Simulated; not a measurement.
Set up this calculation, as the native input.

```yaml
Task: band structure
Functional: r2SCAN
Potentials_or_basis: all-electron LAPW, scalar-relativistic
Cutoff: 280 eV (chosen from the basis error)
Basis_error_allowed: 0.001 eV/atom
k_mesh: 9 × 9 × 9
Occupations: fermi-dirac, width 0.05 eV
Spin: no spin polarisation
```

ZnS:

```
Zn S
1.0
     0.00000    2.70200    2.70200
     2.70200    0.00000    2.70200
     2.70200    2.70200    0.00000
Zn S
1 1
Direct
  0.75000 0.75000 0.75000
  0.00000 0.00000 0.00000
```

These files were run (other wordings do the same):

input.yaml

```yaml
crystal:
  lattice:
    - [0.0, 2.702, 2.702]
    - [2.702, 0.0, 2.702]
    - [2.702, 2.702, 0.0]
  atoms:
    - { symbol: Zn, position: [0.75, 0.75, 0.75] }
    - { symbol: S, position: [0.0, 0.0, 0.0] }
kpoints:
  mp_grid: { grid: [9, 9, 9] }
  band_path:
    path:
      - [0.0, 0.0, 0.0]
      - [0.5, 0.0, 0.5]
      - [0.5, 0.25, 0.75]
      - [0.375, 0.375, 0.75]
      - [0.0, 0.0, 0.0]
      - [0.5, 0.5, 0.5]
      - [0.625, 0.25, 0.625]
      - [0.5, 0.25, 0.75]
    npoints: 10
scf:
  occupations: { method: fermi_dirac, width: 0.05 }
hamiltonian:
  xc: r2scan
  pseudopotentials: { kind: all_electron, lapw: { basis_error: 0.001 } }
output:
  forces: true
  stress: true
  eigenvalues: true
```

Potentials or basis: all-electron LAPW, scalar-relativistic.

Run with:

```sh
$ dft run input.yaml --threads 1 --pin off --max-ram 3072MiB --backend cpu --events-out ev --progress --plain --runs-dir out
```

Results of the run:

* Pressure: -0.6 GPa
* Band gap on the k mesh: 2.67 eV, direct
* Band gap along the path: 2.67 eV, direct

It took 17 s on 1 thread of Arm Neoverse V2 (shared host), peak memory 0.31 GiB.
